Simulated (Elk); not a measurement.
# Density of states of HoPd₃

```cif
data_structure
_symmetry_space_group_name_H-M 'P 1'
_symmetry_Int_Tables_number 1
_cell_length_a 4.0620
_cell_length_b 4.0620
_cell_length_c 4.0620
_cell_angle_alpha 90.000
_cell_angle_beta 90.000
_cell_angle_gamma 90.000
_cell_volume 67.02
loop_
_atom_site_label
_atom_site_type_symbol
_atom_site_fract_x
_atom_site_fract_y
_atom_site_fract_z
_atom_site_occupancy
Ho1 Ho 0.00000 0.00000 0.00000 1
Pd1 Pd 0.00000 0.50000 0.50000 1
Pd2 Pd 0.50000 0.00000 0.50000 1
Pd3 Pd 0.50000 0.50000 0.00000 1
```

The runs use the primitive cell with vectors (4.062, 0.000, 0.000), (0.000, 4.062, 0.000), (0.000, 0.000, 4.062) Å, to which the k mesh refers.

The geometry is COD entry 1523781, unchecked; take it as a test cell.

Where the f shell is localised, expect the real compound to differ from this run without U.

Runs of this kind can end on a higher state of the open shell or of the magnetic order, so this needn't be the ground state of the method.

Spin–orbit coupling is left out, though it moves levels of the heavy atoms by tenths of an eV or more.

Level of theory: DFT, PBE, all-electron APW+lo, Dirac cores, scalar-relativistic bands (Elk 11.2.3 with local patches).

Numerical set-up: a Γ-centred 7×7×7 k mesh, Fermi–Dirac smearing of 0.0272 eV, R·Kmax = 8 on the mean sphere radius, lmax = 10, spin-polarised from start moments Ho1 up, ending with a cell moment of 3.81 μB; no run of a second program bears this one out, and levels, gaps and moments can depend on Elk's basis and start.

States per eV and cell, averaged over 0.6 eV, from -6.7 to 5.9 eV, with energies (bin centres) from the Fermi level; empty bins are left out. The partial columns, the largest 3 alone, are parts inside the muffin-tin spheres by angular momentum, or the part between the spheres (interstitial), summed over atoms of an element and both spins.

| E (eV) | spin-up | spin-down | Pd d | Ho f | interstitial |
| --- | --- | --- | --- | --- | --- |
| -6.5 | 0.01 | 0.01 | 0.00 | 0.00 | 0.01 |
| -5.9 | 0.09 | 0.08 | 0.00 | 0.00 | 0.09 |
| -5.3 | 0.19 | 0.18 | 0.01 | 0.00 | 0.19 |
| -4.8 | 0.73 | 0.58 | 0.42 | 0.02 | 0.50 |
| -4.2 | 4.68 | 3.29 | 4.23 | 0.87 | 1.89 |
| -3.6 | 8.06 | 4.59 | 5.67 | 4.36 | 1.86 |
| -3.0 | 7.16 | 3.36 | 5.35 | 3.48 | 1.25 |
| -2.4 | 6.71 | 4.11 | 6.34 | 2.79 | 1.17 |
| -1.9 | 5.04 | 5.75 | 8.20 | 0.73 | 1.24 |
| -1.3 | 4.30 | 3.50 | 5.84 | 0.71 | 0.81 |
| -0.7 | 2.20 | 5.78 | 3.63 | 3.54 | 0.50 |
| -0.1 | 1.54 | 4.46 | 2.44 | 2.68 | 0.50 |
| 0.5 | 0.49 | 4.27 | 0.32 | 3.77 | 0.36 |
| 1.0 | 0.16 | 1.33 | 0.09 | 1.03 | 0.19 |
| 1.6 | 0.08 | 0.12 | 0.02 | 0.03 | 0.08 |
| 2.2 | 1.39 | 0.87 | 0.75 | 0.01 | 0.70 |
| 2.8 | 2.15 | 2.00 | 1.19 | 0.01 | 1.24 |
| 3.3 | 1.89 | 1.95 | 0.96 | 0.01 | 1.05 |
| 3.9 | 0.70 | 1.06 | 0.37 | 0.01 | 0.48 |
| 4.5 | 0.49 | 0.48 | 0.17 | 0.01 | 0.25 |
| 5.1 | 0.67 | 0.51 | 0.16 | 0.01 | 0.32 |
| 5.7 | 0.97 | 0.71 | 0.20 | 0.01 | 0.44 |

Which of the resolved shells contributes most within 0.3 eV of the Fermi level?

Ho f, with 61 % of all states there; Pd d follows with 24 %.

Where is the centre of the filled Pd d states between -15 eV and the top of the filled states?

-2.33 eV from the Fermi level.

The Elk run behind this (4 atoms in its input) took 6 min (wall time) on one thread (processor not recorded).
